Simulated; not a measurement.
Input and command of a calculation (plane waves; scalar-relativistic PAW potentials unless the input names others):

```yaml
crystal:
  lattice:
    - [3.0723909565, 0.0, 0.0]
    - [0.0, 3.4852478699, 0.0]
    - [0.0, 0.0, 8.6965518205]
  atoms:
    - { symbol: Ti, position: [0.0, 0.0, 0.0] }
    - { symbol: Ti, position: [0.5, 0.5, 0.5] }
    - { symbol: Pd, position: [0.0, 0.0, 0.6578622399] }
    - { symbol: Pd, position: [0.5, 0.5, 0.8421377601] }
    - { symbol: Pd, position: [0.5, 0.5, 0.1578622399] }
    - { symbol: Pd, position: [0.0, 0.0, 0.3421377601] }
basis:
  ecutwfc: 420
kpoints:
  mp_grid: { grid: [12, 10, 4] }
hamiltonian:
  xc: pbe
  pseudopotentials: { kind: nc }
scf:
  occupations: { method: gaussian, width: 0.1 }
  max_iter: 60
output:
  forces: true
  eigenvalues: true
  stress: true
magnetization:
  spin_polarized: true
  spin_orbit: true
```

```bash
dft run input.yaml --threads 1 --pin off --max-ram 1331MiB --backend cpu --events-out ev --progress --plain --runs-dir out
```

What is wrong with this input?

The program refuses it, because of spin-orbit coupling on scalar files and without noncollinear: true (magnetization: not typed → {"spin_polarized": true, "spin_orbit": true}; hamiltonian.pseudopotentials: not typed → {"kind": "nc"}). Without those keys it is accepted.

Abridged log:
```
Error: 2 input errors — fix all and re-run
  1. inconsistent input (magnetization.spin_orbit, magnetization.noncollinear): true requires noncollinear: true — spin–orbit coupling acts on 2-spinor wavefunctions; set both flags
  2. inconsistent input (magnetization.spin_orbit, hamiltonian.pseudopotentials.kind): true requires a fully-relativistic hamiltonian.pseudopotentials.kind (nc_fr or paw_fr), or kind: all_electron without datasets and paw, which then solves Dirac's equation on LAPW. paw_fr resolves this project's PAW files (source: dft) by j as it reads them
```